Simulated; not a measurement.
**Trial inputs on PdPt**

The reference input for the program (plane-wave DFT with PAW):

```yaml
crystal:
  lattice:
    - [1.3834012978, 0.7987071117, 4.5603668681]
    - [-1.3834012978, 0.7987071117, 4.5603668681]
    - [0.0, -1.5974142233, 4.5603668681]
  atoms:
    - { symbol: Pd, position: [0.0, 0.0, 0.0] }
    - { symbol: Pt, position: [0.5, 0.5, 0.5] }
basis:
  ecutwfc: 420
kpoints:
  mp_grid: { grid: [6, 6, 6] }
hamiltonian:
  xc: pbe
scf:
  occupations: { method: gaussian, width: 0.1 }
output:
  forces: true
  stress: true
  eigenvalues: true
```

Command:

```bash
dft run input.yaml --threads 1 --pin off --max-ram 1331MiB --backend cpu --events-out ev --progress --plain --runs-dir out
```

The run converges in 7 SCF iterations on 32 irreducible k-points: pressure 3.74 GPa, no gap.

These settings were drawn at random to show what each does; none of the numbers is a converged property of the crystal. Each trial's input is given as a difference from the reference's; energies are extrapolated to zero smearing where there is one, and pressure is positive in compression. Charged cells sit in a uniform background, and their pressures hang on that convention.

Trial 1:

```diff
 hamiltonian:
+  dispersion: d3bj
 scf:
+  max_iter: 80
+  convergence: { dr2_threshold: "1e-9 eV" }
```

The run converges in 8 SCF iterations on 32 irreducible k-points: pressure -4.13 GPa, no gap. It warns that the SCF threshold is loose for the stress.

Trial 2:

```diff
 basis:
-  ecutwfc: 420
+  ecutwfc: 440
+magnetization:
+  spin_polarized: true
```

The run converges in 16 SCF iterations on 32 irreducible k-points: energy 0.58 meV per atom below the reference, pressure 3.74 GPa, no gap, cell moment 0.00 μB. It warns that no starting moments were given; that the state wasn't tested for a lower one.

Trial 3:

```diff
 scf:
-  occupations: { method: gaussian, width: 0.1 }
+  occupations: { method: tetrahedron }
```

The run converges in 7 SCF iterations on 32 irreducible k-points: energy 13.0 meV per atom below the reference, pressure 3.77 GPa, no gap. It warns that the printed bands weren't solved further after the SCF; that forces and stress under tetrahedra may miss the energy's slope.

Trial 4:

```diff
 basis:
+  ecutrho_ratio: 4
 hamiltonian:
-  xc: pbe
+  xc: blyp
+  dispersion: d4
```

The run converges in 7 SCF iterations on 32 irreducible k-points: pressure 3.58 GPa, no gap.

Trial 5:

```diff
+total_charge: 0.1
 basis:
-  ecutwfc: 420
+  ecutwfc: 350
 hamiltonian:
+  dispersion: d3bjatm
 scf:
+  convergence: { dr2_threshold: "1e-9 eV" }
```

The run converges in 8 SCF iterations on 32 irreducible k-points: pressure -3.43 GPa (with the neutralising background of the charged cell), no gap. It warns that the cutoff lies under the recommended one, 420 eV for these potentials; that the SCF threshold is loose for the stress.

Trial 6:

```diff
 basis:
-  ecutwfc: 420
+  ecutrho_ratio: 6
 kpoints:
-  mp_grid: { grid: [6, 6, 6] }
+  mp_grid: { kspacing: 1.2 }
 scf:
-  occupations: { method: gaussian, width: 0.1 }
+  occupations: { method: cold }
+  max_iter: 30
+  convergence: { dr2_threshold: "1e-11 eV" }
 output:
+  dos: { method: smearing }
```

The run converges in 11 SCF iterations on 6 irreducible k-points: energy 325 meV per atom above the reference, pressure 6.92 GPa, no gap.

Trial 7 (origin moved):

```diff
 crystal:
   atoms:
-    - { symbol: Pd, position: [0.0, 0.0, 0.0] }
-    - { symbol: Pt, position: [0.5, 0.5, 0.5] }
+    - { symbol: Pd, position: [0.795, 0.29, 0.932] }
+    - { symbol: Pt, position: [1.295, 0.79, 1.432] }
```

The run converges in 7 SCF iterations on 32 irreducible k-points: the reference's energy to 0.01 meV per atom, pressure 3.74 GPa, no gap.

Trial 8:

```diff
-basis:
-  ecutwfc: 420
+basis: {}
 scf:
-  occupations: { method: gaussian, width: 0.1 }
+  occupations: { method: methfessel_paxton, width: 0.051 }
```

The run converges in 7 SCF iterations on 32 irreducible k-points: energy 1.58 meV per atom above the reference, pressure 3.67 GPa, no gap.

Wall times with 2 atoms in the input: PBE+D3(BJ) single point, 4.5 s; PBE single point (6 runs), 4 to 15 s each; BLYP+D4 single point, 6.1 s; PBE+D3(BJ)+ATM single point, 6.7 s. They ran on one thread (processor not recorded). Each time covers all that its run computed. The program was a development build.
